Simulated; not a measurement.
VIr: strain energy, fitted

VIr, P4/mmm, a = 2.752 Å, c = 3.667 Å. The structure is a COD entry; whether it is the stable form wasn't checked. The program: PBE, PAW, 420 eV, Γ-centred 16×16×12 mesh on 2 atoms, Gaussian smearing 0.10 eV; no spin polarisation. Series: biaxial strain in the a-b plane, c and atoms relaxed; x is the strain in per cent. y is the free energy over the unstrained cell, V0 = 13.890 Å³/atom.

| x (%) | y (meV/atom) |
| --- | --- |
| -4.5 | 72.38 |
| -3.0 | 29.90 |
| -1.5 | 7.18 |
| 0.0 | 0.00 |
| 1.5 | ? |
| 3.0 | 32.04 |
| 4.5 | 69.47 |

Question: Fit y = c2 x² + c3 x³ to the other rows, turn c2 into a modulus, and predict the missing energy.

Answer: Least squares on the rows shown. y = 3.4907 x² − 0.011347 x³. In eV per unit strain² c2 is 34.91; M is the biaxial modulus (E = M V0 ε²): 34.91 × 160.2 / (13.890) = 403 GPa. At x = 1.5 the fit asked for gives 7.82 meV/atom. The run gave 8.07 meV/atom, so the fit is 0.25 meV/atom too low, within the rms miss on the fitted rows (1.02 meV/atom).

Spin–orbit coupling is left out, which can shift energies with elements as heavy as these.

Wall times with 2 atoms in the input, where recorded: PBE single point, 8.6 s; PBE cell relaxation (6 runs), 51 to 56 s each. They ran on one thread (processor not recorded). This isn't a like-for-like benchmark. The program was a development build.
